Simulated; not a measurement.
# SrN2: the effect of exact exchange

SrN2:

```
Sr N
1.0
    -1.90552    1.90552    3.14503
     1.90552   -1.90552    3.14503
     1.90552    1.90552   -3.14503
Sr N
1 2
Direct
  0.00000 0.00000 0.00000
  0.40071 0.40071 0.00000
  0.59929 0.59929 0.00000
```

The cell comes from a database or a generator and needn't be the stable form of this composition.

Alike in all runs:

* Program: an electronic-structure code
* Task: single point
* Functional: HSE06 form with a typed share of exact exchange
* Potentials or basis: built-in PAW
* Cutoff: 420 eV (not typed: the program's choice for these potentials)
* k mesh: 5 × 5 × 5
* Occupations: fermi-dirac, width 0.05 eV
* Spin: no spin polarisation

| exact exchange | pressure (GPa) | largest force (eV/Å) |
| --- | --- | --- |
| 0.05 | 0.6 | 0.15 |
| 0.1 | -0.1 | 0.41 |
| 0.15 | -0.8 | 0.67 |
| 0.2 | -1.5 | 0.94 |
| 0.25 | ? | ? |
| 0.3 | -2.8 | 1.47 |
| 0.4 | -4.1 | 1.99 |
| 0.5 | -5.4 | 2.52 |

What does the run with exact exchange 0.25 give?

Pressure -2.1 GPa; largest force 1.20 eV/Å.

Worked out: A straight line through the other rows of the pressure, of slope -13.3 GPa per unit of exact exchange, gives -2.1 GPa, against the run's -2.1. A straight line through the other rows of the largest force, of slope 5.27 eV/Å per unit of exact exchange, gives 1.20 eV/Å, against the run's 1.20.

Caveats: all runs use coarse meshes; the PAW data sets come from PBE, with cores solved anew for the run's functional, which leaves a small shift of forces and pressure; the thresholds are loose for stress; forces of over 1 eV/Å show positions far from the minimum, so gaps and moduli don't describe the material at rest (some runs).

Cost: 8 timed runs behind this (inputs of 3 atoms) took 14 to 18 s of wall time each (median 15 s), on 2 threads of Intel Xeon Platinum 8223CL (Skylake/Cascade Lake). Launch command: `dft run input.yaml --threads 2 --pin off --max-ram 5632MiB --backend cpu --events-out ev --progress --plain --runs-dir out`. The hosts were shared with other jobs. The program was a development build.
